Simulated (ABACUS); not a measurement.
PtS: equation of state with r2SCAN

PtS:

```
CELL_PARAMETERS angstrom
3.49446 0.00000 0.00000
0.00000 3.49446 0.00000
0.00000 0.00000 6.11629
ATOMIC_POSITIONS crystal
Pt 0.00000 0.50000 0.00000
Pt 0.50000 0.00000 0.50000
S 0.00000 0.00000 0.25000
S 0.00000 0.00000 0.75000
```

The cell comes from a database or a generator and needn't be the stable form of this composition.

```yaml
Program: ABACUS 3.10.1
Task: equation of state
Functional: r2SCAN
Potentials_or_basis: SG15 ONCV 1.2 PBE
Cutoff: 1320 eV
Density_cutoff: 5279 eV
Basis: plane waves
k_mesh: 5 × 5 × 3
Occupations: fermi-dirac, width 0.05 eV
Spin: no spin polarisation
Radial_cutoff_of_the_potentials_pseudo_rcut: 7 bohr
SCF_threshold_on_the_density: 1e-08
Max_SCF_steps: 100
Eigensolver: dav
Mixing: broyden
Mixing_share: 0.7
Symmetry_key: 1
Bands: 29
```

```json
{"Equilibrium volume": "18.66 Å³/atom", "Bulk modulus at fixed shape and positions": "153 GPa", "Pressure derivative of the bulk modulus": "4.6 (rough: it moves with the points fitted)"}
```

Energy against volume, from the lowest point:
| volume (Å³/atom) | energy (meV/atom) |
| --- | --- |
| 17.552 | 31.69 |
| 18.298 | 0.00 |
| 19.045 | 0.35 |
| 19.792 | 26.28 |

All runs of the series together: 2.1 min on 4 threads of Intel(R) Xeon(R) 6975P-C (Granite Rapids), on a shared host.

Caveat: the cell was scaled at fixed shape and fractional positions, which overstates the stiffness of a crystal with free parameters, most of all of layers and chains; the potentials were made for another functional, which shifts forces and pressure. Spin-orbit coupling is left out, which matters for the levels of Pt.
